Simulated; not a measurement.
The system is BiBrO.

```
Bi Br O
1.0
     3.91600    0.00000    0.00000
     0.00000    3.91600    0.00000
     0.00000    0.00000    8.07700
Bi Br O
2 2 2
Direct
  0.50000 0.00000 0.84600
  0.00000 0.50000 0.15400
  0.50000 0.00000 0.34700
  0.00000 0.50000 0.65300
  0.50000 0.50000 0.00000
  0.00000 0.00000 0.00000
```

```yaml
Program: an electronic-structure code
Task: relaxation of cell and atoms
Functional: RPBE
Dispersion: D4
Potentials_or_basis: built-in PAW
Cutoff: "420 eV (not typed: the program's choice for these potentials)"
k_mesh: 7 × 7 × 4
Occupations: fermi-dirac, width 0.05 eV
Spin: no spin polarisation
```

At the start: volume 20.64 Å³/atom.

Problem. How do energy, volume and symmetry change on relaxing?

Solution. It ends after 7 steps and the volume is 20.54 Å³/atom (-0.5 %); space group P4/nmm (No. 129, to 0.05 Å).

Step by step:
```
step  energy change (eV)  largest force (eV/Å)  volume (Å³)
   1              0.0000                0.4488       123.86
   2             -0.0052                0.4241       124.66
   3             -0.0166                0.0109       124.42
   4             -0.0181                0.0134       123.87
   5             -0.0193                0.0126       123.24
   6             -0.0194                0.0002       123.23
   7             -0.0189                0.0006       123.23
```

Final structure:
```xyz
6
Lattice="3.9454 0.0000 0.0000 0.0000 3.9454 0.0000 0.0000 0.0000 7.9167" Properties=species:S:1:pos:R:3 pbc="T T T"
Bi    1.9727    0.0000    6.6586
Bi    0.0000    1.9727    1.2581
Br    1.9727    0.0000    2.7754
Br    0.0000    1.9727    5.1413
O     1.9727    1.9727    0.0000
O     0.0000    0.0000    0.0000
```

Caveat: the plane-wave basis is chosen anew once the cell has moved, so the energies of steps on either side of that aren't comparable; the PAW data sets come from PBE, with cores solved anew for the run's functional, which leaves a small shift of forces and pressure.

The RPBE+D4 cell relaxation behind this (6 atoms in its input) took 19 s of wall time on 2 threads of Intel Xeon 6975P-C (Granite Rapids), with a peak memory of 0.5 GiB. The command was `dft run input.yaml --threads 2 --pin off --max-ram 5632MiB --backend cpu --events-out ev --progress --plain --runs-dir out`. The host was shared, so the time is rough. The program was a development build.
